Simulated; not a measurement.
# Structure search for Ga₂Pt

All numbers below come from DFT PBE, scalar-relativistic, plane waves, PAW. Settings: cutoff 420 eV, Γ-centred meshes spaced at most about 0.3 Å⁻¹, and about 0.25 Å⁻¹ or finer for metals (2π included), Gaussian smearing. No spin polarisation.

The zero of energy is the elements' standard structures at the same level; no fitted shifts are applied.

Temperature and zero-point effects are left out. Larger cells and other orderings weren't all tried, so the list isn't exhaustive. These runs have no spin–orbit coupling, which can matter for Pt.

Invented guesses and database cells were relaxed alike, and ends that match in structure were merged. ΔE counts from the first row. Coordination counts all near atoms (those within 1.25 times the shortest distance at each site; a plus sign parts nearer from farther groups). The ends were matched against large subsets of the Crystallography Open Database and the Materials Project, so a missing match doesn't prove that a structure is unreported.

| # | reached from | type and space group | atoms | Å³/atom | coordination | ΔE (meV/atom) | gap on mesh (eV) | in databases | checks |
| --- | --- | --- | --- | --- | --- | --- | --- | --- | --- |
| 1 | a cell as deposited in COD | fluorite, Fm-3m (No. 225) | 3 | 18.1 | Ga 4+6, Pt 8 | 0 | 0.00 | COD | no imaginary mode on a 2×2×2 q mesh |
| 2 | rutile type (P4_2/mnm) | rutile, P4_2/mnm (No. 136) | 6 | 21.4 | Ga 3, Pt 6 | 141 | 0.00 | no match | - |
| 3 | MoSi2 (C11b) type (I4/mmm) | I4/mmm (No. 139) | 3 | 15.9 | Ga 10, Pt 10 | 155 | 0.00 | no match | - |
| 4 | random cell | P4/mmm (No. 123) | 3 | 18.6 | Ga 4+6, Pt 8+2 | 276 | 0.00 | no match | - |
| 5 | random cell | cuprite, Pn-3m (No. 224) | 6 | 27.8 | Ga 2, Pt 4 | 522 | 0.00 | no match | - |
| 6 | cubic Laves (C15) type (Fd-3m) | cubic Laves (C15), Fd-3m (No. 227) | 6 | 16.4 | Ga 6+6, Pt 16 | 711 | 0.00 | no match | - |

The lowest: Space group Fm-3m (No. 225), cubic, a = 6.009 Å. Ga is surrounded by 4 Pt at 2.60 Å and 6 Ga at 3.00 Å; Pt has 8 Ga at 2.60 Å. Its energy over the elements is −0.57 eV/atom. It is a structure that the Crystallography Open Database (COD) lists.

```yaml
crystal:
  lattice:
    - [0.00000, 3.00433, 3.00433]
    - [3.00433, 0.00000, 3.00433]
    - [3.00433, 3.00433, 0.00000]
  atoms:
    - { symbol: Ga, position: [0.25000, 0.25000, 0.25000] }
    - { symbol: Ga, position: [0.75000, 0.75000, 0.75000] }
    - { symbol: Pt, position: [0.00000, 0.00000, 0.00000] }
```

The second: Space group P4_2/mnm (No. 136), tetragonal, a = 6.153 Å, c = 3.385 Å. Ga is surrounded by 3 Pt at 2.48–2.52 Å; Pt is surrounded by 6 Ga at 2.48–2.52 Å. Counting all near atoms, the first has Ga 4+6, Pt 8 and the second has Ga 3, Pt 6. Shaken at random and relaxed again, row 1 came back. Cells without such a test can be saddle points. Some types were kept out of the candidates beforehand, so the set may lack a known form.
